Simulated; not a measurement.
## LaF3

Method: PBE, scalar-relativistic; no spin polarisation; PAW, 420 eV, Γ-centred 12×12×12 mesh, 0.05 eV Gaussian smearing. The datasets are the program's generated set soft_1.

```
La F
1.0
    -1.94359    1.94359    3.33809
     1.94359   -1.94359    3.33809
     1.94359    1.94359   -3.33809
La F
1 3
Direct
  0.00000 0.00000 0.00000
  0.25000 0.75000 0.50000
  0.75000 0.25000 0.50000
  0.50000 0.50000 0.00000
```

The chain of runs began from a cell from COD that may be a prediction, expanded in volume.

Cell and atoms are those of this level's equilibrium.

Elastic constants come from the stress of slightly strained cells with relaxed atoms, in GPa, Voigt order xx, yy, zz, yz, xz, xy in the Cartesian frame of the vectors above.

```
185.9  68.0 111.3   0.0   0.0   0.0
 68.0 185.9 111.3   0.0   0.0   0.0
111.3 111.3 155.8   0.0   0.0   0.0
  0.0   0.0   0.0  65.2   0.0   0.0
  0.0   0.0   0.0   0.0  65.2   0.0
  0.0   0.0   0.0   0.0   0.0   9.7
```

Task: Is the crystal mechanically stable, and what are its polycrystalline moduli?

Result: Stable against homogeneous strain: the smallest eigenvalue of the tensor is 9.7 GPa. Hill averages: K = 123 GPa, G = 34 GPa, E = 94 GPa, ν = 0.37.

The equation of state, an independent route, gives B0 = 123 GPa; its match is the Reuss value, 123 GPa, which holds for uniform pressure.

Run time: 6.5 min on 2 threads of Arm Neoverse N1 (shared host), peak memory 0.69 GiB.

 Scalar-relativistic only: spin–orbit splittings of the heavy atoms' levels are missing.
